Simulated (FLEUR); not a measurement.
BeSe under changes of volume

One of the cells (16.290 Å³/atom); the others are scaled copies at fixed shape and fractional positions:

```
CELL_PARAMETERS angstrom
0.00000 2.53500 2.53500
2.53500 0.00000 2.53500
2.53500 2.53500 0.00000
ATOMIC_POSITIONS crystal
Se 0.75000 0.75000 0.75000
Be 0.00000 0.00000 0.00000
```

```yaml
Program: FLEUR MaX-R8.1 (later development tree)
Functional: LDA
Potentials_or_basis: all-electron
Basis: FLAPW
Kmax: 4.64 1/bohr
k_mesh: 9 × 9 × 9
Occupations: fermi-dirac, width 0.05 eV
Spin: no spin polarisation
```

```csv
volume (Å³/atom),energy over the lowest point (meV/atom),gap on the mesh (eV)
15.313,20.52,2.34
15.639,9.54,2.38
16.290,0.00,2.47
16.942,?,?
17.268,11.18,2.59
```

Question: What does the run at 16.942 Å³/atom give?

Answer: Energy over the lowest point 4.51 meV/atom; gap on the mesh 2.55 eV.

Worked out: A Birch-Murnaghan fit of order 2 (a polynomial in V^(-2/3)) to the other rows has its minimum at 16.39 Å³/atom with B0 = V·E''(V) = 84 GPa. It gives 4.48 meV/atom at 16.942 Å³/atom, against the run's 4.51. A straight line through the other rows of the gap, of slope 2.1 eV per unit of ln V, gives 2.55 eV, against the run's 2.55.

Energies are extrapolated to zero smearing.

Caveats: an odd mesh through Γ misses points on the zone boundary, where band edges often lie. Spin-orbit coupling on Se is left out.

Run times: 5 timed runs behind this (LDA equation of state; inputs of 2 atoms) needed 79 to 95 s of wall time each (median 91 s), on one thread of Intel Xeon at 2.5 GHz (Skylake/Cascade Lake). Launch command: `inpgen -f crystal.txt -profile fastHighL; fleur_MPI`. The hosts were shared with other jobs, which can slow a run.
